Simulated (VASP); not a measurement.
# SnS (Fm-3m) in VASP: a series of runs

One crystal, SnS, is run at these levels: HSE06, HSE03, PBE0; tasks: band structure.

All numbers are computed with VASP 6.6.1; they aren't measurements. Logs are shortened: lines on timing, memory, paths and dates and some standing lists are left out, and cuts for length are marked.

## 1. Starting point

The structure is cubic, space group Fm-3m (No. 225). Conventional cell: a = 5.800 Å, b = 5.800 Å, c = 5.800 Å, α = 90.00°, β = 90.00°, γ = 90.00°. Sn (site symmetry m-3m) has 6 S at 2.90 Å as nearest neighbours. S (site symmetry m-3m) has 6 Sn at 2.90 Å as nearest neighbours.

Measurements of this composition are mostly on another form, of space group No. 62.

## 2. Band structure, HSE06

POSCAR

```
SnS
1.0
    0.0000000000      2.9000000000      2.9000000000
    2.9000000000      0.0000000000      2.9000000000
    2.9000000000      2.9000000000      0.0000000000
Sn S
1 1
Direct
    0.5000000000      0.5000000000      0.5000000000
    0.0000000000      0.0000000000      0.0000000000
```

INCAR.step1

```
SYSTEM = SnS
  PREC = Accurate
  ENCUT = 520
  EDIFF = 1E-5
  ISMEAR = 0
  SIGMA = 0.02
  LREAL = .False.
  LASPH = .True.
  NELM = 60
  ALGO = Normal
  ISIF = 2
  LWAVE = .True.
  LCHARG = .False.
  NBANDS = 17
  GGA = PE
  KPAR = 4
```

INCAR.step2

```
SYSTEM = SnS
  PREC = Accurate
  ENCUT = 520
  EDIFF = 1E-6
  ISMEAR = 0
  SIGMA = 0.02
  LREAL = .False.
  LASPH = .True.
  NELM = 60
  ALGO = Normal
  ISIF = 2
  LWAVE = .False.
  LCHARG = .False.
  GGA = PE
  LHFCALC = .True.
  HFSCREEN = 0.2
  PRECFOCK = Fast
  NBANDS = 17
  ISTART = 1
  KPAR = 4
```

KPOINTS

```
Automatic mesh
0
Gamma
  6 6 6
  0 0 0
```

KPOINTS_OPT

```
path GXWKGLUWLK,UX
8
line-mode
reciprocal
 0.0000000000  0.0000000000  0.0000000000  G
 0.5000000000  0.0000000000  0.5000000000  X

 0.5000000000  0.0000000000  0.5000000000  X
 0.5000000000  0.2500000000  0.7500000000  W

 0.5000000000  0.2500000000  0.7500000000  W
 0.3750000000  0.3750000000  0.7500000000  K

 0.3750000000  0.3750000000  0.7500000000  K
 0.0000000000  0.0000000000  0.0000000000  G

 0.0000000000  0.0000000000  0.0000000000  G
 0.5000000000  0.5000000000  0.5000000000  L

 0.5000000000  0.5000000000  0.5000000000  L
 0.6250000000  0.2500000000  0.6250000000  U

 0.6250000000  0.2500000000  0.6250000000  U
 0.5000000000  0.2500000000  0.7500000000  W

 0.5000000000  0.2500000000  0.7500000000  W
 0.5000000000  0.5000000000  0.5000000000  L

 0.5000000000  0.5000000000  0.5000000000  L
 0.3750000000  0.3750000000  0.7500000000  K

 0.6250000000  0.2500000000  0.6250000000  U
 0.5000000000  0.0000000000  0.5000000000  X
```

Potentials or basis: VASP PAW PBE potentials, release 64 (Sn_d, S).

Launch:

```bash
$ cat potpaw_PBE.64/Sn_d/POTCAR potpaw_PBE.64/S/POTCAR > POTCAR
$ cp INCAR.step1 INCAR
$ mpirun -np 4 vasp_std > vasp.out
$ cp INCAR.step2 INCAR
$ mpirun -np 4 vasp_std > vasp.out
```

OUTCAR:

```text
SYSTEM = SnS
   PREC = Accurate
   ENCUT = 520
   EDIFF = 1E-6
   ISMEAR = 0
   LREAL = .False.
   LASPH = .True.
   NELM = 60
   ISIF = 2
   GGA = PE
   LHFCALC = .True.
   HFSCREEN = 0.2
   PRECFOCK = Fast
   ISTART = 1

 ion  position               nearest neighbor table
   1  0.500  0.500  0.500-   2 2.90   2 2.90   2 2.90   2 2.90   2 2.90   2 2.90
   2  0.000  0.000  0.000-   1 2.90   1 2.90   1 2.90   1 2.90   1 2.90   1 2.90

  LATTYP: Found a face centered cubic cell.
 ALAT       =     5.8000000000

  Lattice vectors:

 A1 = (   0.0000000000,   2.9000000000,   2.9000000000)
 A2 = (   2.9000000000,   0.0000000000,   2.9000000000)
 A3 = (   2.9000000000,   2.9000000000,   0.0000000000)

Analysis of symmetry for initial positions (statically):
=====================================================================
 Subroutine PRICEL returns:
 Original cell was already a primitive cell.

 Routine SETGRP: Setting up the symmetry group for a
 face centered cubic supercell.

 Subroutine GETGRP returns: Found 48 space group operations
 (whereof 48 operations were pure point group operations)
 out of a pool of 48 trial point group operations.

The static configuration has the point symmetry O_h .

Analysis of symmetry for dynamics (positions and initial velocities):
=====================================================================
 Subroutine PRICEL returns:
 Original cell was already a primitive cell.

 Routine SETGRP: Setting up the symmetry group for a
 face centered cubic supercell.

 Subroutine GETGRP returns: Found 48 space group operations
 (whereof 48 operations were pure point group operations)
 out of a pool of 48 trial point group operations.

The dynamic configuration has the point symmetry O_h .

 Subroutine INISYM returns: Found 48 space group operations
 (whereof 48 operations are pure point group operations),
 and found     1 'primitive' translations

----------------------------------------------------------------------------------------

                                     Primitive cell

  volume of cell :      48.7780

  direct lattice vectors                    reciprocal lattice vectors
[... 82 lines left out ...]
   IBRION =     -1    ionic relax: 0-MD 1-quasi-New 2-CG
   NFREE  =      0    steps in history (QN), initial steepest desc. (CG)
   ISIF   =      2    stress and relaxation
   ISYM   =      3    0-nonsym 1-usesym 2-fastsym
   POTIM  = 0.5000    time-step for ionic-motion
   TEBEG  =    0.0;   TEEND  =   0.0 temperature during run
   PSTRESS=    0.0 pullay stress
   NELECT =      20.0000    total number of electrons
   NUPDOWN=      -1.0000    fix difference up-down
   EMIN   =  10.00;   EMAX   =-10.00  energy-range for DOS
   EFERMI =   0.00;   METHOD = LEGACY
   ISMEAR =     0;   SIGMA  =   0.02  broadening in eV -4-tet -1-fermi 0-gaus
   EFERMI_NEDOS =   21; number of points for ismear=-14 and -15
   IALGO  =     38    algorithm
   IMIX   =      1    mixing-type and parameters
     AMIX     =   0.40;   BMIX     =  1.00
     AMIX_MAG =   1.60;   BMIX_MAG =  1.00
  volume/ion in A,a.u.               =      24.39       164.59
  Fermi-wavevector in a.u.,A,eV,Ry     =   1.216214  2.298312 20.125434  1.479178
  Thomas-Fermi vector in A             =   2.351576
   LORBIT       =      0    0 simple, 1 ext, 2 COOP (PROOUT), +10 PAW based schemes
   GGA     = PE    functional components
   LHFCALC =     T    Hartree Fock is set to
   PRECFOCK=fast      Normal, Fast or Accurate (Low or Medium for compatibility)
   ENCUT4O =  -1.0   cutoff for four orbital integrals eV
   NKREDX  =     1    reduce k-point grid by
   NKREDY  =     1    reduce k-point grid by
   NKREDZ  =     1    reduce k-point grid by
   AEXX    =    0.2500 exact exchange contribution
   HFSCREEN=    0.2000 screening length (either q_TF or 0.3 A-1)
   HFSCREENC=   0.2000 screening length for correlation (either q_TF or 0.3 A-1)
   ENCUTFOCK=  -1.0 apply spherical cutoff to Coloumb kernel
   IVDW    =     0    specifies the selected vdW correction
   LEPSILON=     F    determine dielectric tensor
   LRPA    =     F    only Hartree local field effects (RPA)
 non-spin polarized calculation
 Gauss-broadening in eV      SIGMA  =   0.02
  energy-cutoff  :      520.00
  volume of cell :       48.78
 maximum number of plane-waves:      1363
 NGX is ok and might be reduce to    32
  NGX = 18; NGY = 18; NGZ = 18

 number of electron      19.9999995 magnetization

 Free energy of the ion-electron system (eV)
  ---------------------------------------------------
  ext. energy  EPLUGINS =         0.00000000
  ---------------------------------------------------
  free energy    TOTEN  =       -10.46046650 eV

  energy without entropy =      -10.46046650  energy(sigma->0) =      -10.46046650

 E-fermi :   6.8880     XC(G=0):  -8.1568

 val. band max:        6.7430874835   @ k =   0.5000   0.0000   0.0000
 cond. band min:       7.1800101143   @ k =   0.5000   0.0000   0.0000
 fundamental gap:      0.4369226307
 Fermi energy:         6.8879973535

 k-point     1 :       0.0000    0.0000    0.0000
  band No.  band energies     occupation
      1     -17.4996      2.00000
      2     -17.4996      2.00000
      3     -17.4988      2.00000
      4     -17.4988      2.00000
      5     -17.4988      2.00000
      6      -9.3045      2.00000
[... 297 lines left out ...]
      4     -17.4820      2.00000
      5     -17.4727      2.00000
      6      -7.6950      2.00000
[... 9 lines left out ...]
     16      18.7122      0.00000
     17      19.7007      0.00000

------------------------ aborting loop because EDIFF is reached ----------------------------------------

  FORCE on cell =-STRESS in cart. coord.  units (eV):
  Direction    XX          YY          ZZ          XY          YZ          ZX
  --------------------------------------------------------------------------------------
  -------------------------------------------------------------------------------------
  Total       -0.0970972     -0.0970972     -0.0970972     -0.0000000     -0.0000000     -0.0000000
  in kB       -3.1892854     -3.1892854     -3.1892854     -0.0000000     -0.0000000     -0.0000000
  external PRESSURE =      -3.1892854 kB  Pullay stress =       0.0000000 kB

 VOLUME and BASIS-vectors are now :
 -----------------------------------------------------------------------------
  energy-cutoff  :      520.00
  volume of cell :       48.78
      direct lattice vectors                 reciprocal lattice vectors
     0.000000000  2.900000000  2.900000000    -0.172413793  0.172413793  0.172413793
     2.900000000  0.000000000  2.900000000     0.172413793 -0.172413793  0.172413793
     2.900000000  2.900000000  0.000000000     0.172413793  0.172413793 -0.172413793

 POSITION                                       TOTAL-FORCE (eV/Angst)
 -----------------------------------------------------------------------------------
      2.90000      2.90000      2.90000        -0.000000      0.000000      0.000000
      0.00000      0.00000      0.00000         0.000000     -0.000000     -0.000000
 -----------------------------------------------------------------------------------
    total drift:                                0.000000     -0.000001     -0.000000

  FREE ENERGIE OF THE ION-ELECTRON SYSTEM (eV)
  ---------------------------------------------------
  free  energy   TOTEN  =       -10.4604665028 eV

  energy  without entropy=      -10.4604665028  energy(sigma->0) =      -10.46046650
```

OUTCAR.step1:

```text
SYSTEM = SnS
   PREC = Accurate
   ENCUT = 520
   EDIFF = 1E-5
   ISMEAR = 0
   LREAL = .False.
   LASPH = .True.
[... 532 lines left out ...]
      2.90000      2.90000      2.90000        -0.000000     -0.000000     -0.000000
      0.00000      0.00000      0.00000         0.000000      0.000000      0.000000
 -----------------------------------------------------------------------------------
    total drift:                                0.000000     -0.000000      0.000000

  FREE ENERGIE OF THE ION-ELECTRON SYSTEM (eV)
  ---------------------------------------------------
  free  energy   TOTEN  =        -8.7925798664 eV

  energy  without entropy=       -8.7925798664  energy(sigma->0) =       -8.79257987
```

It took 23 min on 4 MPI ranks of Intel Xeon 6975P-C (Granite Rapids), shared host; peak memory 0.34 GiB.

What came out:

| Item | Value |
| --- | --- |
| Free energy | -10.4605 eV |
| Pressure | -0.3 GPa |
| Band gap on the k mesh | 0.44 eV, direct |
| Band gap along the path | 0.21 eV, indirect (least direct gap 0.23 eV) |

Levels at the corners of the path, in eV from the valence-band top:
| point | band 8 | band 9 | band 10 | band 11 | band 12 | band 13 |
| --- | --- | --- | --- | --- | --- | --- |
| Γ | -3.40 | -3.40 | -3.40 | 5.29 | 5.29 | 5.29 |
| X | -6.72 | -4.92 | -4.92 | 3.11 | 5.99 | 5.99 |
| X | -6.72 | -4.92 | -4.92 | 3.11 | 5.99 | 5.99 |
| W | -6.11 | -6.11 | -1.60 | 1.90 | 4.78 | 4.78 |
| W | -6.11 | -6.11 | -1.60 | 1.90 | 4.78 | 4.78 |
| K | -6.52 | -4.40 | -3.20 | 3.32 | 4.02 | 5.40 |
| K | -6.52 | -4.40 | -3.20 | 3.32 | 4.02 | 5.40 |
| Γ | -3.40 | -3.40 | -3.40 | 5.29 | 5.29 | 5.29 |
| Γ | -3.40 | -3.40 | -3.40 | 5.29 | 5.29 | 5.29 |
| L | -3.18 | -3.18 | 0.00 | 0.44 | 1.54 | 1.54 |
| L | -3.18 | -3.18 | 0.00 | 0.44 | 1.54 | 1.54 |
| U | -6.52 | -4.40 | -3.20 | 3.32 | 4.02 | 5.40 |
| U | -6.52 | -4.40 | -3.20 | 3.32 | 4.02 | 5.40 |
| W | -6.11 | -6.11 | -1.60 | 1.90 | 4.78 | 4.78 |
| W | -6.11 | -6.11 | -1.60 | 1.90 | 4.78 | 4.78 |
| L | -3.18 | -3.18 | 0.00 | 0.44 | 1.54 | 1.54 |
| L | -3.18 | -3.18 | 0.00 | 0.44 | 1.54 | 1.54 |
| K | -6.52 | -4.40 | -3.20 | 3.32 | 4.02 | 5.40 |
| U | -6.52 | -4.40 | -3.20 | 3.32 | 4.02 | 5.40 |
| X | -6.72 | -4.92 | -4.92 | 3.11 | 5.99 | 5.99 |

Caveat: the PAW data sets were made with another functional, which shifts forces and pressure a little; spin-orbit coupling is left out, which moves the levels of the heavy elements; the mesh misses the band edges, which the band path finds closer together.

## 3. Band structure, HSE03

POSCAR is that of step 2.

INCAR.step1 is that of step 2.

Edit INCAR.step2 of step 2 so:

```diff
@@ -15,3 +15,3 @@
   LHFCALC = .True.
-  HFSCREEN = 0.2
+  HFSCREEN = 0.3
   PRECFOCK = Fast
```

KPOINTS is that of step 2.

KPOINTS_OPT is that of step 2.

Potentials or basis: VASP PAW PBE potentials, release 64 (Sn_d, S).

Launch:

```bash
$ cat potpaw_PBE.64/Sn_d/POTCAR potpaw_PBE.64/S/POTCAR > POTCAR
$ cp INCAR.step1 INCAR
$ mpirun -np 4 vasp_std > vasp.out
$ cp INCAR.step2 INCAR
$ mpirun -np 4 vasp_std > vasp.out
```

Wall time 18 min (4 MPI ranks of Intel Xeon 6975P-C (Granite Rapids), shared host); peak memory 0.35 GiB.

Results (log left out):

```yaml
Free_energy: -10.1058 eV
Pressure: -0.2 GPa
Band_gap_along_the_path: 0.17 eV, direct
```

Levels at the corners of the path, in eV from the valence-band top:
| point | band 6 | band 7 | band 8 | band 9 | band 10 | band 11 | band 12 | band 13 | band 14 | band 15 |
| --- | --- | --- | --- | --- | --- | --- | --- | --- | --- | --- |
| Γ | -15.83 | -5.38 | -3.27 | -3.27 | -3.27 | 5.15 | 5.15 | 5.15 | 6.14 | 6.14 |
| X | -14.26 | -6.78 | -6.54 | -4.76 | -4.76 | 3.04 | 5.84 | 5.84 | 5.91 | 10.76 |
| X | -14.26 | -6.78 | -6.54 | -4.76 | -4.76 | 3.04 | 5.84 | 5.84 | 5.91 | 10.76 |
| W | -14.23 | -7.84 | -5.92 | -5.92 | -1.51 | 1.83 | 4.66 | 4.66 | 8.05 | 8.05 |
| W | -14.23 | -7.84 | -5.92 | -5.92 | -1.51 | 1.83 | 4.66 | 4.66 | 8.05 | 8.05 |
| K | -14.27 | -8.01 | -6.32 | -4.25 | -3.08 | 3.22 | 3.91 | 5.25 | 5.86 | 10.47 |
| K | -14.27 | -8.01 | -6.32 | -4.25 | -3.08 | 3.22 | 3.91 | 5.25 | 5.86 | 10.47 |
| Γ | -15.83 | -5.38 | -3.27 | -3.27 | -3.27 | 5.15 | 5.15 | 5.15 | 6.14 | 6.14 |
| Γ | -15.83 | -5.38 | -3.27 | -3.27 | -3.27 | 5.15 | 5.15 | 5.15 | 6.14 | 6.14 |
| L | -14.64 | -9.35 | -3.05 | -3.05 | -0.04 | 0.47 | 1.47 | 1.47 | 8.62 | 10.55 |
| L | -14.64 | -9.35 | -3.05 | -3.05 | -0.04 | 0.47 | 1.47 | 1.47 | 8.62 | 10.55 |
| U | -14.27 | -8.01 | -6.32 | -4.25 | -3.08 | 3.22 | 3.91 | 5.25 | 5.86 | 10.47 |
| U | -14.27 | -8.01 | -6.32 | -4.25 | -3.08 | 3.22 | 3.91 | 5.25 | 5.86 | 10.47 |
| W | -14.23 | -7.84 | -5.92 | -5.92 | -1.51 | 1.83 | 4.66 | 4.66 | 8.05 | 8.05 |
| W | -14.23 | -7.84 | -5.92 | -5.92 | -1.51 | 1.83 | 4.66 | 4.66 | 8.05 | 8.05 |
| L | -14.64 | -9.35 | -3.05 | -3.05 | -0.04 | 0.47 | 1.47 | 1.47 | 8.62 | 10.55 |
| L | -14.64 | -9.35 | -3.05 | -3.05 | -0.04 | 0.47 | 1.47 | 1.47 | 8.62 | 10.55 |
| K | -14.27 | -8.01 | -6.32 | -4.25 | -3.08 | 3.22 | 3.91 | 5.25 | 5.86 | 10.47 |
| U | -14.27 | -8.01 | -6.32 | -4.25 | -3.08 | 3.22 | 3.91 | 5.25 | 5.86 | 10.47 |
| X | -14.26 | -6.78 | -6.54 | -4.76 | -4.76 | 3.04 | 5.84 | 5.84 | 5.91 | 10.76 |

Caveat: the PAW data sets were made with another functional, which shifts forces and pressure a little; spin-orbit coupling is left out, which moves the levels of the heavy elements.

## 4. Band structure, PBE0

POSCAR is that of step 3.

INCAR.step1 is that of step 3.

Edit INCAR.step2 of step 3 so:

```diff
@@ -15,3 +15,3 @@
   LHFCALC = .True.
-  HFSCREEN = 0.3
+  AEXX = 0.25
   PRECFOCK = Fast
@@ -19,2 +19,3 @@
   ISTART = 1
+  HFRCUT = -1
   KPAR = 4
```

KPOINTS is that of step 3.

KPOINTS_OPT is that of step 3.

Launch:

```bash
$ cat potpaw_PBE.64/Sn_d/POTCAR potpaw_PBE.64/S/POTCAR > POTCAR
$ cp INCAR.step1 INCAR
$ mpirun -np 4 vasp_std > vasp.out
$ cp INCAR.step2 INCAR
$ mpirun -np 4 vasp_std > vasp.out
```

It took 22 min on 4 MPI ranks of Intel Xeon 6975P-C (Granite Rapids), shared host; peak memory 0.25 GiB.

The run converged. Its results:

```yaml
Free_energy: -11.4152 eV
Pressure: -0.2 GPa
Band_gap_along_the_path: 0.19 eV, direct
```

Levels at the corners of the path, in eV from the valence-band top:
```csv
point,band 8,band 9,band 10,band 11,band 12,band 13
Γ,-3.76,-3.76,-3.76,5.66,5.66,5.66
X,-7.14,-5.29,-5.29,3.45,6.37,6.37
X,-7.14,-5.29,-5.29,3.45,6.37,6.37
W,-6.51,-6.51,-1.91,2.21,5.15,5.15
W,-6.51,-6.51,-1.91,2.21,5.15,5.15
K,-6.93,-4.76,-3.55,3.67,4.38,5.78
K,-6.93,-4.76,-3.55,3.67,4.38,5.78
Γ,-3.76,-3.76,-3.76,5.66,5.66,5.66
Γ,-3.76,-3.76,-3.76,5.66,5.66,5.66
L,-3.51,-3.51,-0.11,0.58,1.84,1.84
L,-3.51,-3.51,-0.11,0.58,1.84,1.84
U,-6.93,-4.76,-3.55,3.67,4.38,5.78
U,-6.93,-4.76,-3.55,3.67,4.38,5.78
W,-6.51,-6.51,-1.91,2.21,5.15,5.15
W,-6.51,-6.51,-1.91,2.21,5.15,5.15
L,-3.51,-3.51,-0.11,0.58,1.84,1.84
L,-3.51,-3.51,-0.11,0.58,1.84,1.84
K,-6.93,-4.76,-3.55,3.67,4.38,5.78
U,-6.93,-4.76,-3.55,3.67,4.38,5.78
X,-7.14,-5.29,-5.29,3.45,6.37,6.37
```

Caveat: the PAW data sets were made with another functional, which shifts forces and pressure a little; spin-orbit coupling is left out, which moves the levels of the heavy elements.

## 5. Summary

```csv
level,screening parameter,exchange at q = 0,pressure (GPa)
HSE06,0.2 1/A,-,-0.3
HSE03,-,-,-0.2
PBE0,-,truncated,-0.2
```

Alike in all rows: task band structure; potentials or basis VASP PAW PBE potentials, release 64 (Sn_d, S); no spin polarisation; cell as given; k mesh 6 × 6 × 6; cutoff (eV) 520; smearing gaussian 0.02 eV.

Caveats: the PAW data sets were made with another functional, which shifts forces and pressure a little; spin-orbit coupling is left out, which moves the levels of the heavy elements; the mesh misses the band edges, which the band path finds closer together (some runs).

Absolute energies hang on the potentials; compare differences alone.
